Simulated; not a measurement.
## LaCu2: stiffness from a series of strains

```
CELL_PARAMETERS angstrom
4.34600 0.00000 0.00000
-2.17300 3.76375 0.00000
0.00000 0.00000 3.80700
ATOMIC_POSITIONS crystal
La 0.00000 0.00000 0.00000
Cu 0.33333 0.66667 0.50000
Cu 0.66667 0.33333 0.50000
```

Atoms are numbered in the order listed.

The geometry is COD entry 2310318, unchecked; take it as a test cell.

No spin–orbit coupling, which matters for the heavy atoms here.

Theory: DFT, LDA, all-electron LAPW, scalar-relativistic.

Numerical set-up: a Γ-centred 11×11×11 k mesh, Fermi–Dirac smearing of 0.05 eV, basis error target 1 meV/atom, no spin polarisation.

The strain is applied along the Cartesian axes of the cell as listed (the other components stay zero). Fractional coordinates are held (clamped ions).

σ is the change of stress from the unstrained cell, whose pressure is -6.11 GPa (positive in compression); in σ tension is positive, so slopes are stress–strain coefficients at that pressure. In a metal the k mesh adds noise.

Only quantities that a quadratic follows smoothly over the whole series are listed; rougher ones are left out.

| εzz | σzz (GPa) | σxx (GPa) |
| --- | --- | --- |
| -0.0200 | -1.49 | -0.77 |
| 0.0000 | 0.00 | 0.00 |
| 0.0100 | 0.76 | 0.34 |
| 0.0200 | 1.51 | 0.65 |

**Question.** Fit the series and read off the stiffness at zero strain.

**Answer.** Least-squares fits y = p0 + p1 x + p2 x² to the rows give σzz (GPa): p1 = 75.1, p2 = 18; σxx (GPa): p1 = 35.5, p2 = -150. So C33 = 75 GPa and C13 = 35 GPa, for these axes.

**Question.** One run, at εzz = -0.0100, is withheld. Predict its row.

**Answer.** The fits give -0.75, -0.37; the run gave -0.76, -0.37.

Time and hardware: 5 timed runs behind this (inputs of 3 atoms) took 65 s to 1.9 min of wall time each (median 1.8 min), on one thread of Arm Neoverse V1 or Intel Xeon 6975P-C (Granite Rapids). Launch command: `dft run input.yaml --threads 1 --pin off --max-ram 4096MiB --backend cpu --events-out ev --progress --plain --runs-dir out`. The hosts were shared with other jobs. The program was a development build.
